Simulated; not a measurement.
NaBi: computed properties

The calculation used DFT PBE, scalar-relativistic, plane waves, PAW.

Settings: cutoff 420 eV, Γ-centred mesh 12×12×10 on the computed 2-atom cell, Gaussian smearing of 0.10 eV; no spin polarisation.

The structure is relaxed at this level of theory with its symmetry kept. Whether it is the stable form of this composition wasn't checked.

```cif
data_structure
_symmetry_space_group_name_H-M 'P4/mmm'
_symmetry_Int_Tables_number 123
_cell_length_a 3.4238
_cell_length_b 3.4238
_cell_length_c 4.9547
_cell_angle_alpha 90.000
_cell_angle_beta 90.000
_cell_angle_gamma 90.000
_cell_volume 58.08
loop_
_atom_site_label
_atom_site_type_symbol
_atom_site_symmetry_multiplicity
_atom_site_Wyckoff_symbol
_atom_site_fract_x
_atom_site_fract_y
_atom_site_fract_z
_atom_site_occupancy
Na1 Na 1 d 0.50000 0.50000 0.50000 1
Bi1 Bi 1 a 0.00000 0.00000 0.00000 1
```

```
Space group                                                       : P4/mmm (No. 123)
Volume per atom                                                   : 196.0 bohr³
Formation energy from the elements' standard states (uncorrected) : -0.313 eV/atom
Kohn–Sham band gap                                                : none (metal)
Density of states at the Fermi level                              : 0.74 states/eV per cell
Löwdin character within 0.5 eV of the Fermi level                 : Bi 6p 89 %
Bader charges (e)                                                 : Na (1 in the cell) 0.78, Bi (1 in the cell) -0.78
```

Spin-orbit coupling is left out, which matters for the bands of heavy elements.

Timing: 3 timed runs behind this took 2.2 to 37 s of wall time each, on one thread (processor not recorded). Of these: PBE single point, 37 s. Launch command of the longest: `dft run input.yaml --threads 1 --pin off --max-ram 2560MiB --backend cpu --events-out ev --progress --plain --runs-dir out`. The program was a development build.
